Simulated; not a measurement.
# ZnO with Ba replacing Zn: what each run costs

ZnO with Ba replacing Zn, neutral cell. Cell: 32 atoms, space group P3m1, a = 6.499 Å, b = 6.499 Å, c = 10.411 Å, α = 90.00°, β = 90.00°, γ = 120.00°.

All runs are DFT with the program on 1 thread of Arm Neoverse V2 (aarch64; 8 cores open to the job, memory cap 3.0 GiB, no GPU), a shared host.

(1) Rank the runs by wall time, shortest first.
A. single point at relaxed positions, r2SCAN, 500 eV, 3×3×2 k-points, smearing 0.01 eV
B. single point, PBE, 420 eV, 3×3×2 k-points, smearing 0.01 eV
C. relaxation of the ions, PBE, 420 eV, 3×3×2 k-points, smearing 0.01 eV

Results:

(1) B (71 s, 0.86 GiB), A (2.4 min, 1.5 GiB), C (4.7 min, 0.98 GiB).
